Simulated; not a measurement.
**ZrO2 (Fm-3m) under strain**

ZrO2 (started from an entry of an open crystallographic database), relaxed with r2SCAN. It is cubic, Fm-3m (No. 225); a = 5.089 Å in the conventional setting, 10.99 Å³ an atom. Around Zr lie 8 O at 2.20 Å; around O lie 4 Zr at 2.20 Å.

The axes x, y and z are those of this cell:
```
Zr O
1.0
     0.00000    2.54471    2.54471
     2.54471    0.00000    2.54471
     2.54471    2.54471    0.00000
Zr O
1 2
Cartesian
  0.0000 0.0000 0.0000
  1.2724 1.2724 1.2724
  3.8171 3.8171 3.8171
```

Unstrained: The PBE gap is indirect, 3.361 eV (X to Γ), below the direct gap of 3.803 eV at X. The r2SCAN gap is indirect, 3.887 eV (X to Γ), below the direct gap of 4.289 eV at X. The HSE06 gap is indirect, 4.980 eV (X to Γ), below the direct gap of 5.375 eV at X. Meshes: PBE 8×8×8, r2SCAN 8×8×8, HSE06 6×6×6. Strains are changes of length per length. After each strain the atoms were relaxed again with r2SCAN within the symmetry that the strain leaves, so tilts or polar shifts that break it weren't tested; points keep the names that they have in the unstrained zone. The values are computed, spin-unpolarised, and not measurements.

Changes of the least gap in eV (an overlap counts as a negative gap):
```json
{"strain": "epitaxial -2.18 % in the xy plane, free normal strain +0.86 %", "volume change (%)": "-3.5", "space group": "I4/mmm", "PBE": "-0.202", "r2SCAN": "-0.196", "HSE06": "-0.203", "energy rise, r2SCAN (meV/atom)": "21.4"}
{"strain": "uniaxial +3.83 % along x", "volume change (%)": "+3.8", "space group": "I4/mmm", "PBE": "-0.447", "r2SCAN": "-0.466", "HSE06": "-0.487", "energy rise, r2SCAN (meV/atom)": "26.9"}
{"strain": "isotropic -2.69 % on every length", "volume change (%)": "-7.9", "space group": "Fm-3m", "PBE": "+0.221", "r2SCAN": "+0.248", "HSE06": "+0.259", "energy rise, r2SCAN (meV/atom)": "62.5"}
{"strain": "uniaxial +2.73 % along z", "volume change (%)": "+2.7", "space group": "I4/mmm", "PBE": "-0.313", "r2SCAN": "-0.327", "HSE06": "-0.341", "energy rise, r2SCAN (meV/atom)": "13.9"}
```

Epitaxial -2.18 % in the xy plane, free normal strain +0.86 %. HSE06: the gap goes from 4.980 to 4.777 eV (-0.203 eV). Stress change with r2SCAN, compression positive: xx +14.81, yy +14.81, zz 0.00 GPa.

Uniaxial +3.83 % along x, other directions held. HSE06: the gap goes from 4.980 to 4.493 eV (-0.487 eV). Stress change with r2SCAN, compression positive: xx -19.95, yy -3.33, zz -3.33 GPa.

Isotropic -2.69 % on every length. HSE06: the gap goes from 4.980 to 5.239 eV (+0.259 eV). Stress change with r2SCAN, compression positive: xx +24.91, yy +24.91, zz +24.91 GPa. For HSE06, dE_g/d ln V = -3.2 eV over this step.

Uniaxial +2.73 % along z, other directions held. HSE06: the gap goes from 4.980 to 4.639 eV (-0.341 eV). Stress change with r2SCAN, compression positive: xx -2.50, yy -2.50, zz -14.54 GPa.

The meshes of the hybrids are coarse, so their gaps aren't converged to the digits shown.

Wall-clock times with 3 atoms in the input: PBE single point (5 runs), 0.38 to 0.65 s each; r2SCAN single point (5 runs), 0.73 to 0.97 s each; HSE06 single point (5 runs), 15 to 16 s each. They ran on 4 threads of Intel Xeon Platinum 8488C (Sapphire Rapids). Launch command: `dft run input.yaml --threads 4 --pin off --max-ram 4608MiB --backend cpu --events-out ev --progress --plain --runs-dir out`. The times give a sense of scale, and aren't a controlled comparison. The hosts were shared, so the times are rough. The program was a development build.
